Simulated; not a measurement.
One structure type, 3 elements: MgH12SO9, MgH12SeO9, MgTeH12O9

All values are calculated (DFT, PBE, plane waves and PAW, scalar-relativistic, 420 eV cutoff), not measured. The cells come from the Materials Project (computed, not necessarily observed phases), with the atoms as given. Forces reach 0.3 eV/Å in them. Spin–orbit coupling is left out. All compounds take space group R3 with the same Wyckoff sites and nearly the same cell shape, and differ in the element M (S, Se, Te). Sites are named by their Wyckoff letter. V_zz in 10²¹ V/m².

Question: Rank the compounds by |V_zz| at Mg on a, smallest first.
A. MgTeH12O9 (MP; edges in Å 9.047, 9.034; 6 O at 2.09–2.15 Å)
B. MgH12SeO9 (MP; edges in Å 8.977, 9.064; 6 O at 2.08–2.15 Å)
C. MgH12SO9 (MP; edges in Å 8.842, 9.164; 6 O at 2.07–2.16 Å)

Answer: C (0.067), B (0.085), A (0.13).

Timing: 3 timed runs behind this (inputs of 23 atoms) took 23 to 32 s of wall time each, on one thread of Arm Neoverse V2. The hosts were shared, and the program was a development build.
